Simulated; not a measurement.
**Relativistic treatment of HgPt**

```xyz
2
Lattice="2.9710 0.0000 0.0000 0.0000 2.9710 0.0000 0.0000 0.0000 3.8250" Properties=species:S:1:pos:R:3 pbc="T T T"
Hg    0.0000    0.0000    0.0000
Pt    1.4855    1.4855    1.9125
```

Atom numbers follow the list: Hg1, Pt2.

The geometry is COD entry 1523215, unchecked; take it as a test cell.

One fixed cell is solved with PBE by all-electron LAPW under different relativistic treatments. Pressure is positive in compression.

No spin–orbit coupling, which matters for the heavy atoms here.

Numerical set-up: a Γ-centred 12×12×10 k mesh, Fermi–Dirac smearing of 0.03 eV, basis error target 0.5 meV/atom, no spin polarisation.

```
            setting  P (GPa)  lowest level at Γ above −25 eV, from the valence-band top or, without a gap, the Fermi level (eV)
scalar-relativistic        ?                                                                                             -10.62
   non-relativistic    36.89                                                                                                  ?
```

(1) Give the missing entry: row "non-relativistic", column "lowest level at Γ above −25 eV, from the valence-band top or, without a gap, the Fermi level (eV)".

(2) Give the missing entry: row "scalar-relativistic", column "P (GPa)".

## Answers

(1) -10.75.

(2) 11.91.

Cost: of two timed runs behind this (inputs of 2 atoms), the shorter took 61 s of wall time and the longer 2 min, on one thread of Intel Xeon Platinum 8488C (Sapphire Rapids), where recorded. Launch command: `dft run input.yaml --threads 1 --pin off --max-ram 2048MiB --backend cpu --events-out ev --progress --plain --runs-dir out`. Some hosts were shared, so the times are rough. The program was a development build.
